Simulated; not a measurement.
The structure is an experimental refinement, used without relaxation. The listed cell was then made from it by scaling, straining or moving an atom.

An input for BaSn2: DFT, LDA, all-electron PAW with datasets made for the crystal, scalar-relativistic.

Command: `dft run input.yaml --threads 1 --pin off --max-ram 4096MiB --backend cpu --events-out ev --progress --plain --runs-dir out` The run took 18 s on 1 thread of Arm Neoverse V1, on a shared host, peak memory 0.57 GiB.

```yaml
crystal:
  lattice:
    - [4.6674551855, 0.0, 0.0]
    - [-2.3337275928, 4.0421347617, 0.0]
    - [0.0, 0.0, 5.5644253845]
  atoms:
    - { symbol: Ba, position: [0.0, 0.0, 0.5] }
    - { symbol: Sn, position: [0.6666666667, 0.3333333333, 0.89694] }
    - { symbol: Sn, position: [0.3333333333, 0.6666666667, 0.10306] }
kpoints:
  mp_grid: { grid: [8, 8, 6] }
scf:
  occupations: { method: fermi_dirac, width: 0.08 }
hamiltonian:
  xc: lda
  pseudopotentials: { kind: all_electron, datasets: crystal }
output:
  forces: true
  stress: true
  eigenvalues: true
  efg: { contact_densities: true }
```

The results part of the log:

```
SCF 1 converged in 9 iterations: F = -557094.312156 eV  dr2 = 3.12e-8
  Residual-converged pass: ⟨swp⟩=4.7  Hψ=3834  notcnv=0  max |occ|·‖R‖ = 6.4e-6 eV (tolerance 6.5e-6 eV)  dr2=3.20e-8  dr2_onsite=6.76e-8  max |Δocc| = 2.0e-8
  greatest PAW one-centre occupation: 0.987 electrons in one spin orbital (limit 2), on the Sn atom at site 1 (counted from 0), in its partial waves of l = 2
SCF converged after 9 iterations
Free energy (F): -557094.312156 eV
Harris-Foulkes:  -557094.312157 eV  (|F-HF|=6.33e-8)
Internal energy: -557094.305063 eV  (E = F + TS)
E sigma→0 (E₀):  -557094.308610 eV
Entropy (-TS):   -0.007093 eV (-2.364 meV/atom)
Past the cutoff: the bands carry plane waves up to 1.75 times it, of which those up to 1.5 times it add -0.000331 eV an atom, each by itself; the spheres take 0.000658 eV an atom off the energy for waves past 1.75 times it
By the cutoff:   a pressure is off by up to 0.008 GPa (1.2 times the spheres' own share and the shells' term, over an atom's volume, and 0.004 GPa: a bound that held against runs at twice the plane waves)
Past the cutoffs: a stress includes 0.0014 GPa for waves and charges beyond them, in addition to the slope of what the spheres take
In the spheres:  the bands' charges fall short by 1.1e-6 e at most (sound up to 1e-3)
Fermi energy:    11.585269 eV
--- Per-component energies (eV) ---
  The terms above E_closure are by the made datasets' own strengths, without shells solved beside the bands.
--- Forces (eV/Å), atoms counted from 1 ---
  atom   1  Ba     0.00000000     0.00000000     0.00000000
  atom   2  Sn     0.00000000     0.00000000    -0.01285222
  atom   3  Sn    -0.00000000    -0.00000000     0.01285222
  max |Σ_I F_I| component: 1.73e-18 eV/Å
--- Stress (GPa, compression-positive) ---
       -1.627957       0.000000      -0.000000
        0.000000      -1.627957      -0.000000
       -0.000000      -0.000000      -2.124853
  P = ⅓ Tr σ = -1.7936 GPa (-17.936 kbar)
--- PAW observables at the nuclei: V_zz in 10²¹ V/m², potentials from the cell's mean, atoms counted from 1 ---
  atom   1  Ba V_zz =    +3.733260   η = 0.0000   by run symmetry: allowed
            electrostatic potential = -9618.645555 V   contact ρ = 2057085.782146 e/Å³
  atom   2  Sn V_zz =    -6.663231   η = 0.0000   by run symmetry: allowed
            electrostatic potential = -8168.365183 V   contact ρ = 1231348.074942 e/Å³
  atom   3  Sn V_zz =    -6.663231   η = 0.0000   by run symmetry: allowed
            electrostatic potential = -8168.365183 V   contact ρ = 1231348.074942 e/Å³
--- Band table (eV; the first three rows and the last of 50) ---
  k-point 0: bands = ["-16.8447", "-9.9550", "-9.9550", "-9.8463", "-9.8463", "-9.7515", "-9.7186", "-9.6611", "-9.6611", "-9.6211", "-9.6211", "-2.1565", "-1.8867", "-1.8867", "1.7105", "7.5059", "10.1318", "10.2732", "10.2732", "11.8496", "13.5823", "13.5823"]
  k-point 1: bands = ["-16.8444", "-9.9554", "-9.9554", "-9.8465", "-9.8465", "-9.7515", "-9.7184", "-9.6610", "-9.6610", "-9.6208", "-9.6208", "-2.1933", "-1.8859", "-1.8859", "1.8348", "7.1566", "10.3698", "10.3698", "10.3975", "11.9951", "13.0104", "13.0104"]
  k-point 2: bands = ["-16.8438", "-9.9560", "-9.9560", "-9.8468", "-9.8468", "-9.7514", "-9.7179", "-9.6607", "-9.6607", "-9.6202", "-9.6202", "-2.2634", "-1.8841", "-1.8841", "2.1012", "6.5606", "10.6207", "10.6207", "10.8176", "12.3198", "12.3198", "12.4041"]
  k-point 49: bands = ["-16.8253", "-9.9784", "-9.8655", "-9.8394", "-9.7907", "-9.7635", "-9.7477", "-9.7347", "-9.6583", "-9.6480", "-9.5989", "-2.1385", "-2.1117", "-2.0487", "3.6716", "4.3797", "8.6278", "9.6792", "9.7542", "12.9186", "13.4727", "13.9677"]
```
